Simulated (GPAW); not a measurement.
# GaN (P6_3mc) in GPAW: a series of runs

The runs below take GaN through relaxation of cell and atoms, single point, with PBEsol, PBE.

All numbers are computed with GPAW 26.7.0; they aren't measurements. Logs are shortened: lines on timing, memory, paths and dates and some standing lists are left out, and cuts for length are marked. The log counts tension as positive stress, the text compression.

**What was measured.**

“Studying electronic properties in GaN without electrical contacts using γ-γ vs e−-γ Perturbed Angular Correlations”, 2019, pmc:6823545 quotes, for a bulk crystal of GaN: band gap 3.503 ± 0.005 eV (direct).

The results are compared with them further down.

### 1 The crystal as given

It takes space group P6_3mc (No. 186, hexagonal). Conventional cell: a = 3.180 Å, b = 3.180 Å, c = 5.166 Å, α = 90.00°, β = 90.00°, γ = 120.00°. Around Ga (site symmetry 3m) lie 4 N at 1.94 to 1.95 Å. N (site symmetry 3m) is surrounded by 4 Ga at 1.94 to 1.95 Å.

### 2 Relaxation of cell and atoms, PBEsol, target pressure 30 GPa, at which the enthalpy is minimised

The input, run.py:

```python
from ase import Atoms
from ase.filters import FrechetCellFilter
from ase.io import write
from ase.optimize import BFGS
from ase.units import GPa
from gpaw import GPAW, PW, setup_paths

setup_paths.insert(0, '.')

atoms = Atoms(['Ga', 'Ga', 'N', 'N'],
              cell=[[3.18, 0.0, 0.0],
                    [-1.59, 2.753960784, 0.0],
                    [0.0, 0.0, 5.166]],
              scaled_positions=[[0.6666666667, 0.3333333333, 0.5],
                                [0.3333333333, 0.6666666667, 0.0],
                                [0.6666666667, 0.3333333333, 0.875],
                                [0.3333333333, 0.6666666667, 0.375]],
              pbc=True)

calc = GPAW(mode=PW(800),
            xc='PBEsol',
            kpts={'size': (7, 7, 4), 'gamma': True},
            occupations={'name': 'fermi-dirac', 'width': 0.05},
            nbands=18,
            convergence={'density': 1e-05, 'forces': 0.0001},
            maxiter=150,
            txt='gpaw.txt')
atoms.calc = calc
opt = BFGS(FrechetCellFilter(atoms, scalar_pressure=30 * GPa), trajectory='relax.traj', logfile='-')
done = opt.run(fmax=0.02, steps=60)
calc.write('gs.gpw')
write('result.traj', atoms)
print('Converged:', done)
print('Cell:', atoms.cell.cellpar().round(4))
print('Volume:', round(atoms.get_volume(), 4))
print(atoms.get_scaled_positions().round(5))
```

Potentials or basis: PAW data sets generated in the run's folder for this functional, pw.

Launch:

```sh
$ gpaw-setup -f PBEsol Ga N
$ OMP_NUM_THREADS=1 python run.py
```

gpaw.txt:

```text
__  _  _
 | _ |_)|_||  |
 |__||  | ||/\| - 26.7.0

Input parameters:
  mode=PW(ecut=800.0),
  convergence={'density': 1e-05, 'forces': 0.0001},
  kpts=MonkhorstPack(size=(7, 7, 4), gamma=True),
  maxiter=150,
  nbands=18,
  occupations=Occupations(name='fermi-dirac', width=0.05),
  xc=XC(name='PBEsol')

Diagonalizing LCAO Hamiltonian
Converting LCAO to pw mode

           N

           Ga
        N

        Ga

Atoms  # Å, Bohr magnetons
|   | symbol |         x |        y |        z |    initial magnetic moments |
|---|--------|-----------|----------|----------|-----------------------------|
| 0 |     Ga |  1.590000 | 0.917987 | 2.583000 | ( 0.0000,  0.0000,  0.0000) |
| 1 |     Ga | -0.000000 | 1.835974 | 0.000000 | ( 0.0000,  0.0000,  0.0000) |
| 2 |      N |  1.590000 | 0.917987 | 4.520250 | ( 0.0000,  0.0000,  0.0000) |
| 3 |      N | -0.000000 | 1.835974 | 1.937250 | ( 0.0000,  0.0000,  0.0000) |

Unit cell  # Å
| periodic |         x |        y |        z |  lengths |     angles |
|----------|-----------|----------|----------|----------|------------|
|      yes |  3.180000 | 0.000000 | 0.000000 | 3.180000 |  90.000000 |
|      yes | -1.590000 | 2.753961 | 0.000000 | 3.180000 |  90.000000 |
|      yes |  0.000000 | 0.000000 | 5.166000 | 5.166000 | 120.000000 |

Number of symmetries: 6
Symmetry operations  # r_c * U_cc + t_c -> r_c
|   | kind |            matrix            |
|---|------|------------------------------|
| 0 |  σ   |  1, 1, 0,  0,-1, 0,  0, 0, 1 |
| 1 |  E   |  1, 0, 0,  0, 1, 0,  0, 0, 1 |
| 2 |  C3  |  0, 1, 0, -1,-1, 0,  0, 0, 1 |
| 3 |  σ   |  0,-1, 0, -1, 0, 0,  0, 0, 1 |
| 4 |  σ   | -1, 0, 0,  1, 1, 0,  0, 0, 1 |
| 5 |  C3  | -1,-1, 0,  1, 0, 0,  0, 0, 1 |

BZ-sampling:
  Number of BZ points: 196
  Number of IBZ points: 28
[... 184 lines left out ...]
Gap: 2.034 eV
Transition (v -> c):
  (s=0, k=0, n=7, [0.00, 0.00, 0.00]) -> (s=0, k=0, n=8, [0.00, 0.00, 0.00])
No difference between direct/indirect transitions

Stress tensor  # eV/Ang^3
|         x |         y |         z |
|-----------|-----------|-----------|
| -0.053521 |  0.000000 |  0.000000 |
|  0.000000 | -0.053521 |  0.000000 |
|  0.000000 |  0.000000 | -0.067084 |

Forces  # eV/Ang
|       x |       y |        z |
|---------|---------|----------|
| 0.00000 | 0.00000 | -0.17750 |  # Ga   0
| 0.00000 | 0.00000 | -0.17749 |  # Ga   1
| 0.00000 | 0.00000 |  0.17737 |  # N    2
| 0.00000 | 0.00000 |  0.17704 |  # N    3

Interpolating wave functions to new cell

           N

           Ga
        N

        Ga

Atoms  # Å, Bohr magnetons
|   | symbol |         x |        y |         z |    initial magnetic moments |
|---|--------|-----------|----------|-----------|-----------------------------|
| 0 |     Ga |  1.581434 | 0.913042 |  2.567969 | ( 0.0000,  0.0000,  0.0000) |
| 1 |     Ga | -0.000000 | 1.826083 | -0.002523 | ( 0.0000,  0.0000,  0.0000) |
| 2 |      N |  1.581434 | 0.913042 |  4.500884 | ( 0.0000,  0.0000,  0.0000) |
| 3 |      N | -0.000000 | 1.826083 |  1.930386 | ( 0.0000,  0.0000,  0.0000) |

Unit cell  # Å
| periodic |         x |         y |         z |  lengths |     angles |
|----------|-----------|-----------|-----------|----------|------------|
|      yes |  3.162869 |  0.000000 |  0.000000 | 3.162869 |  90.000000 |
|      yes | -1.581434 |  2.739125 | -0.000000 | 3.162869 |  90.000000 |
|      yes |  0.000000 | -0.000000 |  5.140986 | 5.140986 | 120.000000 |

Number of symmetries: 6
Symmetry operations  # r_c * U_cc + t_c -> r_c
|   | kind |            matrix            |
|---|------|------------------------------|
| 0 |  σ   |  1, 1, 0,  0,-1, 0,  0, 0, 1 |
| 1 |  E   |  1, 0, 0,  0, 1, 0,  0, 0, 1 |
| 2 |  C3  |  0, 1, 0, -1,-1, 0,  0, 0, 1 |
| 3 |  σ   |  0,-1, 0, -1, 0, 0,  0, 0, 1 |
| 4 |  σ   | -1, 0, 0,  1, 1, 0,  0, 0, 1 |
| 5 |  C3  | -1,-1, 0,  1, 0, 0,  0, 0, 1 |

BZ-sampling:
  Number of BZ points: 196
  Number of IBZ points: 28
[... 183 lines left out ...]
Gap: 2.148 eV
Transition (v -> c):
  (s=0, k=0, n=7, [0.00, 0.00, 0.00]) -> (s=0, k=0, n=8, [0.00, 0.00, 0.00])
No difference between direct/indirect transitions

Stress tensor  # eV/Ang^3
|         x |         y |         z |
|-----------|-----------|-----------|
| -0.080452 |  0.000000 |  0.000000 |
|  0.000000 | -0.080452 |  0.000000 |
|  0.000000 |  0.000000 | -0.087003 |

Forces  # eV/Ang
|        x |       y |        z |
|----------|---------|----------|
| -0.00000 | 0.00000 | -0.08774 |  # Ga   0
|  0.00000 | 0.00000 | -0.08776 |  # Ga   1
| -0.00000 | 0.00000 |  0.08755 |  # N    2
|  0.00000 | 0.00000 |  0.08738 |  # N    3

Interpolating wave functions to new cell

           N

           Ga
        N

        Ga

Atoms  # Å, Bohr magnetons
|   | symbol |         x |        y |         z |    initial magnetic moments |
|---|--------|-----------|----------|-----------|-----------------------------|
| 0 |     Ga |  1.549329 | 0.894505 |  2.513105 | ( 0.0000,  0.0000,  0.0000) |
| 1 |     Ga | -0.000000 | 1.789011 | -0.008399 | ( 0.0000,  0.0000,  0.0000) |
| 2 |      N |  1.549329 | 0.894505 |  4.421015 | ( 0.0000,  0.0000,  0.0000) |
| 3 |      N | -0.000000 | 1.789011 |  1.899495 | ( 0.0000,  0.0000,  0.0000) |

Unit cell  # Å
| periodic |         x |         y |         z |  lengths |     angles |
|----------|-----------|-----------|-----------|----------|------------|
|      yes |  3.098658 |  0.000000 | -0.000000 | 3.098658 |  90.000000 |
|      yes | -1.549329 |  2.683516 | -0.000000 | 3.098658 |  90.000000 |
|      yes | -0.000000 | -0.000000 |  5.043007 | 5.043007 | 120.000000 |

Number of symmetries: 6
Symmetry operations  # r_c * U_cc + t_c -> r_c
|   | kind |            matrix            |
|---|------|------------------------------|
| 0 |  σ   |  1, 1, 0,  0,-1, 0,  0, 0, 1 |
| 1 |  E   |  1, 0, 0,  0, 1, 0,  0, 0, 1 |
| 2 |  C3  |  0, 1, 0, -1,-1, 0,  0, 0, 1 |
| 3 |  σ   |  0,-1, 0, -1, 0, 0,  0, 0, 1 |
| 4 |  σ   | -1, 0, 0,  1, 1, 0,  0, 0, 1 |
| 5 |  C3  | -1,-1, 0,  1, 0, 0,  0, 0, 1 |

BZ-sampling:
  Number of BZ points: 196
  Number of IBZ points: 28
[... 129 lines left out ...]
SCF iterations
|iter     | |      energy | eigst |  dens |force |
|---------|-|-------------|-------|-------|------|
|iter:   1| |  -25.800330 | -0.63 |       |      |
|iter:   2| |  -25.761539 | -2.75 | -1.29 |      |
|iter:   3| |  -25.623122 | -2.08 | -1.33 |      |
|iter:   4| |  -25.619438 | -3.84 | -2.08 |      |
|iter:   5| |  -25.618815c| -4.20 | -2.43 |      |
|iter:   6| |  -25.618820c| -5.54 | -3.22 |      |
|iter:   7| |  -25.618822c| -6.82 | -3.87 |      |
|iter:   8| |  -25.618822c| -8.03c| -4.40 |      |
|iter:   9| |  -25.618822c| -8.50c| -5.07c|      |
|iter:  10| |  -25.618822c| -9.07c| -5.45c|-3.65 |
|iter:  11| |  -25.618822c|-10.00c| -6.30c|-4.41c|

Converged in 11 steps
Energy contributions relative to reference atoms: (reference = -108640.810967)

Energy contributions:
  Kinetic:          99.516100
  Coulomb:         -86.406935
  Zero:              0.320121
  External:          0.000000
  Xc:              -39.048107
  Entropy:          -0.000000
  Spinorbit:         0.000000
  ----------------------------
  Free energy:     -25.618822
  Extrapolated:    -25.618822

dipole moment: (-0.000023, -0.000039, 14.162036)  # |e|*Ang

Fermi level: 8.987
Eigenvalues  # (at kpt = [0.000, 0.000, 0.000])
| band index |      eig [eV] | occ [0-2] |
|------------|---------------|-----------|
|          0 |        -9.299 |     2.000 |
|          1 |        -6.579 |     2.000 |
|          2 |        -0.274 |     2.000 |
|          3 |         6.210 |     2.000 |
|          4 |         6.210 |     2.000 |
|          5 |         7.343 |     2.000 |
[... 40 lines left out ...]
        Ga

Atoms  # Å, Bohr magnetons
|   | symbol |         x |        y |         z |    initial magnetic moments |
|---|--------|-----------|----------|-----------|-----------------------------|
| 0 |     Ga |  1.551781 | 0.895921 |  2.517859 | ( 0.0000,  0.0000,  0.0000) |
| 1 |     Ga | -0.000000 | 1.791842 | -0.006022 | ( 0.0000,  0.0000,  0.0000) |
| 2 |      N |  1.551781 | 0.895921 |  4.422791 | ( 0.0000,  0.0000,  0.0000) |
| 3 |      N | -0.000000 | 1.791842 |  1.898900 | ( 0.0000,  0.0000,  0.0000) |

Unit cell  # Å
| periodic |         x |         y |        z |  lengths |     angles |
|----------|-----------|-----------|----------|----------|------------|
|      yes |  3.103561 | -0.000000 | 0.000000 | 3.103561 |  90.000000 |
|      yes | -1.551781 |  2.687763 | 0.000000 | 3.103561 |  90.000000 |
|      yes | -0.000000 |  0.000000 | 5.047757 | 5.047757 | 120.000000 |

Number of symmetries: 6
Symmetry operations  # r_c * U_cc + t_c -> r_c
|   | kind |            matrix            |
|---|------|------------------------------|
| 0 |  σ   |  1, 1, 0,  0,-1, 0,  0, 0, 1 |
| 1 |  E   |  1, 0, 0,  0, 1, 0,  0, 0, 1 |
| 2 |  C3  |  0, 1, 0, -1,-1, 0,  0, 0, 1 |
| 3 |  σ   |  0,-1, 0, -1, 0, 0,  0, 0, 1 |
| 4 |  σ   | -1, 0, 0,  1, 1, 0,  0, 0, 1 |
| 5 |  C3  | -1,-1, 0,  1, 0, 0,  0, 0, 1 |

BZ-sampling:
  Number of BZ points: 196
  Number of IBZ points: 28
[... 209 lines left out ...]
        Ga

Atoms  # Å, Bohr magnetons
|   | symbol |         x |        y |         z |    initial magnetic moments |
|---|--------|-----------|----------|-----------|-----------------------------|
| 0 |     Ga |  1.551804 | 0.895935 |  2.518168 | ( 0.0000,  0.0000,  0.0000) |
| 1 |     Ga | -0.000000 | 1.791869 | -0.004966 | ( 0.0000,  0.0000,  0.0000) |
| 2 |      N |  1.551804 | 0.895935 |  4.420423 | ( 0.0000,  0.0000,  0.0000) |
| 3 |      N | -0.000000 | 1.791869 |  1.897281 | ( 0.0000,  0.0000,  0.0000) |

Unit cell  # Å
| periodic |         x |        y |        z |  lengths |     angles |
|----------|-----------|----------|----------|----------|------------|
|      yes |  3.103609 | 0.000000 | 0.000000 | 3.103609 |  90.000000 |
|      yes | -1.551804 | 2.687804 | 0.000000 | 3.103609 |  90.000000 |
|      yes | -0.000000 | 0.000000 | 5.046264 | 5.046264 | 120.000000 |

Number of symmetries: 6
Symmetry operations  # r_c * U_cc + t_c -> r_c
|   | kind |            matrix            |
|---|------|------------------------------|
| 0 |  σ   |  1, 1, 0,  0,-1, 0,  0, 0, 1 |
| 1 |  E   |  1, 0, 0,  0, 1, 0,  0, 0, 1 |
| 2 |  C3  |  0, 1, 0, -1,-1, 0,  0, 0, 1 |
| 3 |  σ   |  0,-1, 0, -1, 0, 0,  0, 0, 1 |
| 4 |  σ   | -1, 0, 0,  1, 1, 0,  0, 0, 1 |
| 5 |  C3  | -1,-1, 0,  1, 0, 0,  0, 0, 1 |

BZ-sampling:
  Number of BZ points: 196
  Number of IBZ points: 28
[... 186 lines left out ...]
Stress tensor  # eV/Ang^3
|         x |         y |         z |
|-----------|-----------|-----------|
| -0.187061 |  0.000000 |  0.000000 |
|  0.000000 | -0.187061 |  0.000000 |
|  0.000000 |  0.000000 | -0.185477 |

Forces  # eV/Ang
|       x |        y |        z |
|---------|----------|----------|
| 0.00000 | -0.00000 |  0.00934 |  # Ga   0
| 0.00000 |  0.00000 |  0.00934 |  # Ga   1
| 0.00000 | -0.00000 | -0.00960 |  # N    2
| 0.00000 |  0.00000 | -0.00952 |  # N    3

# Writing to gs.gpw (mode='')
```

Wall time 96 s (1 thread of Arm Neoverse V2, shared host); peak memory 0.21 GiB.

What came out:

```yaml
Free_energy: -25.6518 eV
Relaxed_volume: 10.52 Å³/atom
Relaxed_cell: a = 3.104 Å, b = 3.104 Å, c = 5.046 Å, α = 90.00°, β = 90.00°, γ = 120.00°
Space_group_after_relaxing_to_0.05_Å: P6_3mc (No. 186)
Energy_change_on_relaxing_the_enthalpy_is_what_falls: +95.7 meV/atom
Ionic_steps: 5
Pressure_after_relaxing: 29.9 GPa
Largest_force_after_relaxing: 0.010 eV/Å
Band_gap_on_the_k_mesh: 2.55 eV, direct
```

Forces on the atoms (eV/Å):
```
Ga   0.000  0.000  0.009
Ga   0.000  0.000  0.009
N    0.000  0.000 -0.010
N    0.000  0.000 -0.010
```

Step by step:
```
step  energy change (eV)  largest force (eV/Å)  pressure (GPa)  volume (Å³)
   1              0.0000                0.1775            9.30        45.24
   2              0.0505                0.0878           13.24        44.54
   3              0.4158                0.1656           31.19        41.93
   4              0.3809                0.0578           29.80        42.11
   5              0.3829                0.0096           29.89        42.10
```

Final structure:
```yaml
crystal:
  lattice:
    - [3.10361, 0.00000, 0.00000]
    - [-1.55180, 2.68780, 0.00000]
    - [0.00000, 0.00000, 5.04626]
  atoms:
    - { symbol: Ga, position: [0.66667, 0.33333, 0.49902] }
    - { symbol: Ga, position: [0.33333, 0.66667, 0.99902] }
    - { symbol: N, position: [0.66667, 0.33333, 0.87598] }
    - { symbol: N, position: [0.33333, 0.66667, 0.37598] }
```

Levels at points of the mesh, in eV from the valence-band top:
| k point | band 5 | band 6 | band 7 | band 8 | band 9 | band 10 | band 11 | band 12 |
| --- | --- | --- | --- | --- | --- | --- | --- | --- |
| (0.00, 0.00, 0.00) | -1.15 | -0.03 | 0.00 | 0.00 | 2.55 | 4.84 | 9.70 | 10.36 |
| (0.00, 0.00, 0.50) | -0.59 | -0.59 | -0.59 | -0.59 | 4.84 | 4.84 | 8.94 | 8.94 |

Caveat: the data sets keep Ga 3d, Li 1s and Be 1s frozen, and some such compounds lay over 1.5 % in volume off other programs; the real-space grid changes only in steps as the cell moves.

(Continued in part 2 of 2.)
